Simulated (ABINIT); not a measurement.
# WC (Fm-3m) in ABINIT: equation of state

How stiff is WC in PBEsol, and what volume does it want? The cell is scaled to several volumes.

All numbers are computed with ABINIT 10.8.3 (patched build); they aren't measurements. Logs are shortened: lines on timing, memory, paths and dates and some standing lists are left out, and cuts for length are marked. The log counts tension as positive stress, the text compression.

## (1) Starting point

It takes space group Fm-3m (No. 225, cubic). The conventional cell has a = 4.385 Å, b = 4.385 Å, c = 4.385 Å, α = 90.00°, β = 90.00°, γ = 90.00°. W (site symmetry m-3m) is surrounded by 6 C at 2.19 Å. Around C (site symmetry m-3m) lie 6 W at 2.19 Å.

Measurements of this composition are mostly on another form, of space group No. 187.

## (2) Equation of state, PBEsol

Contents of run.abi:

```
ndtset 7
getwfk -1
scalecart1 3*0.9795861087
scalecart2 3*0.9864848297
scalecart3 3*0.9932883884
scalecart4 3*1.0000000000
scalecart5 3*1.0066227096
scalecart6 3*1.0131594038
scalecart7 3*1.0196128224

pp_dirpath "./"
pseudos "W.upf, C.upf"

acell 3*1.0 Angstrom
rprim
     0.0000000000     2.1926840000     2.1926840000
     2.1926840000     0.0000000000     2.1926840000
     2.1926840000     2.1926840000     0.0000000000
ntypat 2
znucl 74 6
natom 2
typat 1 2
xred
     0.0000000000     0.0000000000     0.0000000000
     0.5000000000     0.5000000000     0.5000000000

ecut 1115.666836 eV

kptopt 1
ngkpt 10 10 10
nshiftk 1
shiftk 0.0 0.0 0.0

ixc -116133

nband 13
occopt 3
tsmear 0.05 eV

nstep 100
tolvrs 1.0e-10

iomode 3
prtwf 1
prtden 0
prteig 0
prtebands 0
enunit 1
```

Potentials or basis: PseudoDojo NC SR PBEsol v0.4.1 standard.

Started as:

```console
$ abinit run.abi > log 2>&1
```

run.abo:

```text
.Version 10.8.3 of ABINIT
 DATASET    1 : space group Fm -3 m (#225); Bravais cF (face-center cubic)
================================================================================
 Values of the parameters that define the memory need for DATASET  1.
     intxc =       0    ionmov =       0      iscf =       7    lmnmax =       8
     lnmax =       8     mgfft =      36  mpssoang =       4    mqgrid =    3001
     natom =       2  nloc_mem =       1    nspden =       1   nspinor =       1
    nsppol =       1      nsym =      48    n1xccc =    2501    ntypat =       2
    occopt =       3   xclevel =       2
       mpw =        1701          nfft =       46656          nkpt =          47
================================================================================
================================================================================
[... 61 lines left out ...]
 DATASET    7 : space group Fm -3 m (#225); Bravais cF (face-center cubic)
================================================================================
 Values of the parameters that define the memory need for DATASET  7.
     intxc =       0    ionmov =       0      iscf =       7    lmnmax =       8
     lnmax =       8     mgfft =      36  mpssoang =       4    mqgrid =    3001
     natom =       2  nloc_mem =       1    nspden =       1   nspinor =       1
    nsppol =       1      nsym =      48    n1xccc =    2501    ntypat =       2
    occopt =       3   xclevel =       2
       mpw =        1916          nfft =       46656          nkpt =          47
================================================================================
================================================================================

--------------------------------------------------------------------------------
------------- Echo of variables that govern the present computation ------------
--------------------------------------------------------------------------------
 -outvars: echo values of preprocessed input variables --------
            acell      1.8897261259E+00  1.8897261259E+00  1.8897261259E+00 Bohr
              amu      1.83850000E+02  1.20110000E+01
             ecut      4.10000000E+01 Hartree
           enunit           1
           getwfk          -1
              ixc     -116133
           jdtset        1    2    3    4    5    6    7
         kptrlatt       10    0    0      0   10    0      0    0   10
          kptrlen1     5.74027278E+01
          kptrlen2     5.78069857E+01
          kptrlen3     5.82056671E+01
          kptrlen4     5.85989606E+01
          kptrlen5     5.89870445E+01
          kptrlen6     5.93700880E+01
          kptrlen7     5.97482516E+01
            natom           2
            nband          13
           ndtset           7
            ngfft          36      36      36
             nkpt          47
[... 58 lines left out ...]
            xcart7     0.0000000000E+00  0.0000000000E+00  0.0000000000E+00
                       4.2248393871E+00  4.2248393871E+00  4.2248393871E+00
             xred      0.0000000000E+00  0.0000000000E+00  0.0000000000E+00
                       5.0000000000E-01  5.0000000000E-01  5.0000000000E-01
            znucl       74.00000    6.00000

================================================================================

 chkinp: Checking input parameters for consistency, jdtset=   1.

 chkinp: Checking input parameters for consistency, jdtset=   2.
[... 29 lines left out ...]
 getcut: wavevector=  0.0000  0.0000  0.0000  ngfft=  36  36  36
         ecut(hartree)=     41.000   => boxcut(ratio)=   2.17577

--- Pseudopotential description ------------------------------------------------
- pspini: atom type   1  psp file is ./W.upf
12 -116133 3 -1 1396                          pspcod,pspxc,lmax,lloc,mmax
     nproj     2     2     2     2

- pspini: atom type   2  psp file is ./C.upf
12 -116133 1 -1 1248                          pspcod,pspxc,lmax,lloc,mmax
     nproj     2     2     0     0

   2.85529726E+02                                ecore*ucvol(ha*bohr**3)
--------------------------------------------------------------------------------

================================================================================

--- !BeginCycle
iteration_state: {dtset: 1, }
solver: {iscf: 7, nstep: 100, nline: 4, wfoptalg: 0, }
tolerances: {tolvrs: 1.00E-10, }
...
[... 977 lines left out ...]
-Cartesian components of stress tensor (GPa)         [Pressure= -2.7595E+01 GPa]
- sigma(1 1)=  2.75945367E+01  sigma(3 2)=  0.00000000E+00
- sigma(2 2)=  2.75945367E+01  sigma(3 1)=  0.00000000E+00
- sigma(3 3)=  2.75945367E+01  sigma(2 1)=  0.00000000E+00

== END DATASET(S) ==============================================================
================================================================================

 -outvars: echo values of variables after computation  --------
            acell      1.8897261259E+00  1.8897261259E+00  1.8897261259E+00 Bohr
           etotal1    -8.1820183299E+01
           etotal2    -8.1821173151E+01
           etotal3    -8.1821328423E+01
           etotal4    -8.1820735089E+01
           etotal5    -8.1819469556E+01
           etotal6    -8.1817601983E+01
           etotal7    -8.1815194973E+01
            fcart1    -0.0000000000E+00 -0.0000000000E+00 -0.0000000000E+00
                      -0.0000000000E+00 -0.0000000000E+00 -0.0000000000E+00
            fcart2    -0.0000000000E+00 -0.0000000000E+00 -0.0000000000E+00
                      -0.0000000000E+00 -0.0000000000E+00 -0.0000000000E+00
            fcart3    -0.0000000000E+00 -0.0000000000E+00 -0.0000000000E+00
                      -0.0000000000E+00 -0.0000000000E+00 -0.0000000000E+00
            fcart4    -0.0000000000E+00 -0.0000000000E+00 -0.0000000000E+00
                      -0.0000000000E+00 -0.0000000000E+00 -0.0000000000E+00
            fcart5    -0.0000000000E+00 -0.0000000000E+00 -0.0000000000E+00
                      -0.0000000000E+00 -0.0000000000E+00 -0.0000000000E+00
[... 38 lines left out ...]
                       0.0000000000E+00  0.0000000000E+00  0.0000000000E+00
           xangst1     0.0000000000E+00  0.0000000000E+00  0.0000000000E+00
                       2.1479227872E+00  2.1479227872E+00  2.1479227872E+00
           xangst2     0.0000000000E+00  0.0000000000E+00  0.0000000000E+00
                       2.1630495023E+00  2.1630495023E+00  2.1630495023E+00
           xangst3     0.0000000000E+00  0.0000000000E+00  0.0000000000E+00
                       2.1779675566E+00  2.1779675566E+00  2.1779675566E+00
           xangst4     0.0000000000E+00  0.0000000000E+00  0.0000000000E+00
                       2.1926840000E+00  2.1926840000E+00  2.1926840000E+00
           xangst5     0.0000000000E+00  0.0000000000E+00  0.0000000000E+00
                       2.2072055094E+00  2.2072055094E+00  2.2072055094E+00
           xangst6     0.0000000000E+00  0.0000000000E+00  0.0000000000E+00
                       2.2215384142E+00  2.2215384142E+00  2.2215384142E+00
           xangst7     0.0000000000E+00  0.0000000000E+00  0.0000000000E+00
                       2.2356887219E+00  2.2356887219E+00  2.2356887219E+00
             xred      0.0000000000E+00  0.0000000000E+00  0.0000000000E+00
                       5.0000000000E-01  5.0000000000E-01  5.0000000000E-01
 Calculation completed.
```

Run time: 5.6 min. Hardware: 1 thread of Arm Neoverse N1, shared host; peak memory 0.11 GiB.

What came out:

```yaml
Equilibrium_volume: 10.27 Å³/atom
Bulk_modulus: 389 GPa
Pressure_derivative_of_the_bulk_modulus: 4.3
```

Energy against volume, from the lowest point:
```tsv
volume (Å³/atom)	energy (meV/atom)
9.910	15.58
10.120	2.11
10.331	0.00
10.542	8.07
10.753	25.29
10.964	50.70
11.175	83.45
```

Caveat: pressures at fixed basis lie under the slope of the energies. Spin-orbit coupling is left out, which matters for the levels of W.
